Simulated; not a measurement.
Predict the output of the script below (unnamed code through its Python package).

The script, `cu3sn.py`:
```python
# -*- coding: utf-8 -*-
"""Density difference of Cu3Sn against its sublattices."""

import dft as az
import numpy as np

VECTORS = np.array([
    [0.0, 3.083025, 3.083025],
    [3.083025, 0.0, 3.083025],
    [3.083025, 3.083025, 0.0],
])
SITES = [
    ("Cu", [0.5, 0.5, 0.5]),
    ("Cu", [0.75, 0.75, 0.75]),
    ("Cu", [0.25, 0.25, 0.25]),
    ("Sn", [0.0, 0.0, 0.0]),
]


def on_lattice(cell):
    crystal = az.Crystal(lattice=az.Lattice.of(cell))
    for symbol, position in SITES:
        crystal = crystal.atom(symbol, position)
    return crystal

# same cell, cutoff and mesh for the crystal and its parts
def solve(crystal):
    return (
        crystal.calculation()
        .initial_density(normalization="cell")
        .functional("pbesol")
        .occupations(az.OccupationsMethod.FERMI_DIRAC)
        .scf(tolerance=1e-09)
        .mixing("msr1", preconditioner="kerker_dos")
        .basis(460, grid_basis="typed")
        .kpoints(7, 7, 7)
        .density()
        .run(threads=1)
    )


whole = solve(on_lattice(VECTORS))
difference = whole.density().channels[0].density_e_per_ang3.copy()
binding = whole.report["free_energy_ev"]
for element in ["Cu", "Sn"]:
    part = az.Crystal(lattice=az.Lattice.of(VECTORS))
    for symbol, position in SITES:
        if symbol == element:
            part = part.atom(symbol, position)
    alone = solve(part)
    difference -= alone.density().channels[0].density_e_per_ang3
    binding -= alone.report["free_energy_ev"]
    print(f"{element} sublattice: {alone.report['n_electrons']:g} electrons, {alone.report['n_iterations']} iterations")

voxel = abs(np.linalg.det(VECTORS)) / difference.size
print(f"energy of the crystal less its unpolarised sublattices: {binding / len(SITES):.4f} eV/atom")
print(f"net charge of the difference {difference.sum() * voxel:.5f} e, charge rearranged {0.5 * np.abs(difference).sum() * voxel:.3f} e")
print(f"extremes {difference.min():.4f} and {difference.max():.4f} e/A^3")
for (symbol, position) in SITES:
    index = tuple(int(round(p * n)) % n for p, n in zip(position, difference.shape))
    print(f"  change of the pseudo-density at the grid point nearest {symbol}: {difference[index]:+.4f} e/A^3")
profile = difference.mean(axis=(0, 1))
print("planar mean along the third vector:", np.round(profile[:: max(len(profile) // 12, 1)], 4))
```

Running `python cu3sn.py` prints:
```text
Cu sublattice: 57 electrons, 11 iterations
Sn sublattice: 14 electrons, 8 iterations
energy of the crystal less its unpolarised sublattices: -0.9957 eV/atom
net charge of the difference 0.00000 e, charge rearranged 0.466 e
extremes -0.1768 and 0.2130 e/A^3
  change of the pseudo-density at the grid point nearest Cu: +0.0207 e/A^3
  change of the pseudo-density at the grid point nearest Cu: -0.1768 e/A^3
  change of the pseudo-density at the grid point nearest Cu: -0.1768 e/A^3
  change of the pseudo-density at the grid point nearest Sn: +0.2130 e/A^3
planar mean along the third vector: [ 0.0058  0.0039  0.001  -0.0007 -0.0022 -0.0012 -0.0015 -0.0017 -0.001
 -0.0017 -0.0015 -0.0012 -0.0022 -0.0007  0.001   0.0039]
```

The settings weren't tested for convergence. The run is spin-unpolarised. The mesh is modest for a metal, so energies can be off by several to tens of meV an atom and pressures by half a GPa or more; differences at equal mesh fare better. The fields are valence quantities on the plane-wave grid; their values near the nuclei depend on the potentials. This cell is a computed structure, which may not be the phase found in nature. Charge moved counts every rearrangement, bonding and polarisation too, and is no transfer between atoms; the bare sublattices are artificial references. Values near the nuclei depend on the potentials. Wall time of the script: 8 s on 1 thread of Arm Neoverse V1, with other jobs on the host, peak memory 0.4 GiB.
